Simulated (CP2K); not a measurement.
Runs of CP2K 2026.2 on MgTe. Symmetry: Fm-3m, No. 225, cubic system. The conventional cell has a = 5.945 Å, b = 5.945 Å, c = 5.945 Å, α = 90.00°, β = 90.00°, γ = 90.00°. Te (site symmetry m-3m) has 6 Mg at 2.97 Å as nearest neighbours. Around Mg (site symmetry m-3m) lie 6 Te at 2.97 Å. The cell comes from a database or a generator and needn't be the stable form of this composition.

```tsv
task	level	potentials or basis	spin	cell	k mesh	smearing	quickstep method	EPS_DEFAULT	MAX_SCF	MIXING ALPHA	NBUFFER	gap on the mesh (eV)	pressure (GPa)
band structure	optB86b-vdW	POTENTIAL_UZH Te GTH-PBE-q6, Mg GTH-PBE-q10; DZVP-MOLOPT-PBE-GTH basis	collinear, zero start	cell strained at random at fixed volume	6 × 6 × 6	methfessel-paxton 0.1 eV	GPW	1.0E-10	150	0.2	10	none	1.8
single point	LDA	GTH_POTENTIALS Te GTH-PADE-q6, Mg GTH-PADE-q10; DZVP-MOLOPT-SR-GTH basis	off	as given	6 × 6 × 6	fermi-dirac 0.01 eV	GPW	1.0E-9	100	0.4	8	(a)	(b)
electron localisation function	PBEint	POTENTIAL_UZH Te GTH-PBE-q6, Mg GTH-PBE-q10; DZVP-MOLOPT-PBE-GTH basis	off	as given	8 × 8 × 8	fermi-dirac 0.0259 eV	GPW	1.0E-9	100	0.4	8	none	1.7
atomic charges	M06-L+D3	POTENTIAL_UZH Te GTH-SCAN-q6, Mg GTH-SCAN-q10; DZVP-MOLOPT-SR-GTH basis	off	as given	8 × 8 × 8	fermi-dirac 0.05 eV	GAPW	1.0E-9	100	0.4	8	0.86	0.6
single point	PBE	POTENTIAL_UZH Te GTH-PBE-q6, Mg GTH-PBE-q10; TZVP-MOLOPT-PBE-GTH basis	off	as given	8 × 8 × 8	fermi-dirac 0.05 eV	GPW	1.0E-10	100	0.4	8	0.33	2.0
```

Fill in the values left out.

(a) 0.22; (b) -0.7.

Caveats: the basis of atomic orbitals isn't converged, which shifts pressures, moduli and gaps; spin-orbit coupling is left out, which moves the levels of the heavy elements (some runs); the potentials were made for another functional, which shifts forces and pressure (some runs).

A k mesh can miss the band edges, and the runs leave out spin-orbit coupling on Te.

A gap of «none» marks a metal or a gap under the smearing width.

Time and hardware: 5 timed runs behind this (inputs of 2 atoms) took 28 s to 1.7 min of wall time each (median 33 s), on one thread of Arm Neoverse N1 or Arm Neoverse V1. Of these: LDA single point, 28 s; PBE single point, 30 s; optB86b-vdW band structure, 1.7 min. Launch command of the longest: `OMP_NUM_THREADS=1 cp2k.psmp -i mgte_bands.inp -o mgte_bands.out`. This isn't a like-for-like benchmark. The hosts were shared with other jobs, which can slow a run.
